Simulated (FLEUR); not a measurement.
TlI:

```
Tl I
1.0
     4.19800    0.00000    0.00000
     0.00000    4.19800    0.00000
     0.00000    0.00000    4.19800
Tl I
1 1
Direct
  0.00000 0.00000 0.00000
  0.50000 0.50000 0.50000
```

Base run:

| Property | Result |
| --- | --- |
| Program | FLEUR MaX-R8.1 (later development tree) |
| Functional | LDA |
| Potentials or basis | all-electron |
| Basis | FLAPW |
| Kmax | 4.1 1/bohr |
| k mesh | 6 × 6 × 6 |
| Occupations | fermi-dirac, width 0.05 eV |
| Spin | no spin polarisation |

Its results: band gap on the k mesh 1.47 eV, indirect (least direct gap 1.82 eV).

Problem. The run is repeated on the same cell with these changes: functional from LDA to PBEsol. What comes out?

Solution. Band gap on the k mesh 1.52 eV, indirect (least direct gap 1.87 eV).

Caveats: spin-orbit coupling is left out, which as a rule narrows the gap of such compounds by several tenths of an eV.

Not every run made on this cell is shown here.

Wall times with 2 atoms in the input: LDA band structure, 37 s on one thread of Intel Xeon 6975P-C (Granite Rapids); PBEsol single point, 83 s on one thread of Arm Neoverse V2. This isn't a like-for-like benchmark. The hosts were shared, so the times are rough.
